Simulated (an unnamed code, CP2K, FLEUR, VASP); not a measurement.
# One calculation of BaTiO3, 7 ways

```
Ba Ti O
1.0
     3.99980    0.00000    0.00000
     0.00000    3.99980    0.00000
     0.00000    0.00000    4.01800
Ba Ti O
1 1 3
Direct
  0.00000 0.00000 0.00000
  0.50000 0.50000 0.49000
  0.00000 0.50000 0.51700
  0.50000 0.00000 0.51700
  0.50000 0.50000 0.01900
```

Alike in all runs: task band structure; functional PBE; k mesh 7 × 7 × 7; occupations fermi-dirac, width 0.05 eV; no spin polarisation; no spin-orbit coupling. Pressure is positive in compression and, in plane waves, holds the error of the finite cutoff, which the unnamed code's Pulay term estimates and takes out. Gaps are the smaller of the mesh's and the band path's.

```csv
program and potentials,plane-wave cutoff (eV),notes,band gap (eV),pressure (GPa),largest force (eV/Å)
"unnamed code, all-electron LAPW, scalar-relativistic",-,-,1.83,2.44,0.311
"unnamed code, PAW datasets made for the crystal",580,-,1.83,2.43,0.311
"FLEUR, all-electron, FLAPW",-,-,1.82,-,-
"VASP, PBE PAW files Ba_sv, O, Ti_sv, 520 eV",520,-,1.77,4.22,0.274
"CP2K, POTENTIAL_UZH Ba GTH-PBE-q10, Ti GTH-PBE-q12, O GTH-PBE-q6; TZVP-MOLOPT-PBE-GTH basis",-,atomic basis,1.76,4.07,-
"unnamed code, unnamed-code PAW (files of its older set among them)",930,-,1.83,2.43,0.311
"unnamed code, unnamed-code NC",1240,Pulay term of +0.05 GPa included,1.84,2.33,0.307
```

Force on atom 5 (O), eV/Å:

```json
{"program and potentials": "unnamed code, all-electron LAPW, scalar-relativistic", "x": "0.000", "y": "0.000", "z": "0.311"}
{"program and potentials": "unnamed code, PAW datasets made for the crystal", "x": "0.000", "y": "0.000", "z": "0.311"}
{"program and potentials": "VASP, PBE PAW files Ba_sv, O, Ti_sv, 520 eV", "x": "0.000", "y": "0.000", "z": "0.274"}
{"program and potentials": "unnamed code, unnamed-code PAW (files of its older set among them)", "x": "0.000", "y": "0.000", "z": "0.311"}
{"program and potentials": "unnamed code, unnamed-code NC", "x": "0.000", "y": "0.000", "z": "0.307"}
```

The band gap spans 1.76 (CP2K, POTENTIAL_UZH Ba GTH-PBE-q10, Ti GTH-PBE-q12, O GTH-PBE-q6; TZVP-MOLOPT-PBE-GTH basis) to 1.84 eV (unnamed code, unnamed-code NC), with all-electron results at 1.82 to 1.83. The pressure spans 2.33 (unnamed code, unnamed-code NC) to 4.22 GPa (VASP, PBE PAW files Ba_sv, O, Ti_sv, 520 eV), with all-electron results at 2.44. The paths' points differ, which is worth about 0.01 eV. Rows in atomic bases carry the error of their basis and grid, which can be large.

Differences between rows come from potentials, basis sets and numerical settings, since the functional is the same but for its coding. Runs on potential files found faulty are left out.

The gap is nearly the same in every run, but all of them fall well short of the measured gap of BaTiO3. This is the usual failing of a semilocal functional, whose Kohn-Sham gap lacks the derivative discontinuity. The gap separates filled O 2p states from empty Ti 3d states, and mixing between the two also drives the polar off-centring of Ti.

The force on the apical oxygen points towards its nearer Ti neighbour in every run that reports it, so it acts to shorten the already short Ti–O bond. Together with the positive pressure, this suggests that PBE favours a larger cell and a stronger polar distortion than the geometry given, in line with its known tendency to exaggerate the tetragonality of ferroelectric perovskites. The signs of force and pressure are therefore safer than the size of the pressure, whose spread probably stems largely from the potentials. A single unrelaxed geometry gives neither the depth of the ferroelectric well nor the equilibrium axial ratio.

Wall-clock times with 5 atoms in the input: PBE band structure in the unnamed code (4 runs), 17 to 53 s each on 2 to 4 threads. They ran on various Arm Neoverse and Intel Xeon processors. Each time covers all that its run computed. The hosts were shared, and the unnamed code was a development build.
